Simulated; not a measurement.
Input and command of a calculation (plane waves; scalar-relativistic PAW potentials unless the input names others):

```yaml
crystal:
  lattice:
    - [3.7561856297, 0.0, 0.0]
    - [0.0, 14.8838401124, 0.0]
    - [0.0, 0.0, 3.6139670754]
  atoms:
    - { symbol: Hf, position: [0.0, 0.1064574208, 0.25] }
    - { symbol: Hf, position: [0.5, 0.3935425792, 0.75] }
    - { symbol: Hf, position: [0.5, 0.6064574208, 0.25] }
    - { symbol: Hf, position: [0.0, 0.8935425792, 0.75] }
    - { symbol: Si, position: [0.0, 0.4459699615, 0.25] }
    - { symbol: Si, position: [0.5, 0.0540300385, 0.75] }
    - { symbol: Si, position: [0.5, 0.2489004814, 0.25] }
    - { symbol: Si, position: [0.0, 0.2510995186, 0.75] }
    - { symbol: Si, position: [0.5, 0.9459699615, 0.25] }
    - { symbol: Si, position: [0.0, 0.5540300385, 0.75] }
    - { symbol: Si, position: [0.0, 0.7489004814, 0.25] }
    - { symbol: Si, position: [0.5, 0.7510995186, 0.75] }
basis:
  ecutwfc: 420
kpoints:
  mp_grid: { grid: [0, 4, 10] }
hamiltonian:
  xc: pbe
scf:
  occupations: { method: gaussian, width: 0.1 }
  max_iter: 75
output:
  forces: true
  eigenvalues: true
  stress: true
```

```bash
dft run input.yaml --threads 1 --pin off --max-ram 2560MiB --backend cpu --events-out ev --progress --plain --runs-dir out
```

Q: Will this input run?

A: The program refuses it, because of a mesh with a zero (kpoints.mp_grid.grid: [10, 4, 10] → [0, 4, 10]). With the sound run's settings it is accepted.

Abridged log:
```
Error: invalid value for `kpoints.mp_grid.grid`: each dimension must be in 1..=255
```